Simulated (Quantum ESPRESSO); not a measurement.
An input for Quantum ESPRESSO 7.5 (MgTe):

File pw.in:

```
&CONTROL
  calculation = 'scf'
  prefix = 'pwscf'
  outdir = './tmp'
  pseudo_dir = './pseudo'
  tprnfor = .true.
  tstress = .true.
  disk_io = 'low'
/
&SYSTEM
  ibrav = 0
  nat = 4
  ntyp = 2
  ecutwfc = 55
  ecutrho = 440
  nbnd = 14
  input_dft = 'XC-000I-000I-120L-135L-000I-000I'
  occupations = 'smearing'
  smearing = 'fd'
  degauss = 0.00367493
  lspinorb = .true.
/
&ELECTRONS
  conv_thr = 8d-10
  electron_maxstep = 75
  mixing_beta = 0.5
/
ATOMIC_SPECIES
Te   127.6000 Te_pbe_v1.uspp.F.UPF
Mg    24.3050 Mg.pbe-n-kjpaw_psl.0.3.0.UPF
CELL_PARAMETERS angstrom
   4.5200000000    0.0000000000    0.0000000000
  -2.2600000000    3.9144348251    0.0000000000
   0.0000000000    0.0000000000    7.3300000000
ATOMIC_POSITIONS crystal
Te     0.6900680000    0.3501570000    0.8813850000
Te     0.3276900000    0.6734220000    0.3821110000
Mg     0.6668770000    0.3145200000    0.5301520000
Mg     0.3215930000    0.6467430000   -0.0058040000
K_POINTS automatic
3 3 2 0 0 0
```

Potentials or basis: SSSP 1.3 efficiency PBE.

The run is started by

```console
$ OMP_NUM_THREADS=1 pw.x -in pw.in > pw.out
```

Question: Does this run start?

Answer: The run stopped without a result. It printed:

pw.out:

```text
This program is part of the open-source Quantum ESPRESSO suite
     for quantum simulation of materials; please cite
         "P. Giannozzi et al., J. Phys.:Condens. Matter 21 395502 (2009);
         "P. Giannozzi et al., J. Phys.:Condens. Matter 29 465901 (2017);
         "P. Giannozzi et al., J. Chem. Phys. 152 154105 (2020);
     in publications or presentations arising from this work. More details at

     file Mg.pbe-n-kjpaw_psl.0.3.0.UPF: wavefunction(s)  3S renormalized

     IMPORTANT: XC functional enforced from input :
     Exchange-correlation= XC-000I-000I-120L-135L-000I-000I
                           (   0   0 120 135   0   0   0)
     Any further DFT definition will be discarded
     Please, verify this is what you really want

 %%%%%%%%%%%%%%%%%%%%%%%%%%%%%%%%%%%%%%%%%%%%%%%%%%%%%%%%%%%%%%%%%%%%%%%%%%%%%%
     Error in routine setup (1):
     spin orbit requires a non collinear calculation
 %%%%%%%%%%%%%%%%%%%%%%%%%%%%%%%%%%%%%%%%%%%%%%%%%%%%%%%%%%%%%%%%%%%%%%%%%%%%%%

     stopping ...
```

The Quantum ESPRESSO run behind this (4 atoms in its input) lasted 0.12 s of wall time on one thread of Arm Neoverse V1. The host was shared, so the time is rough.
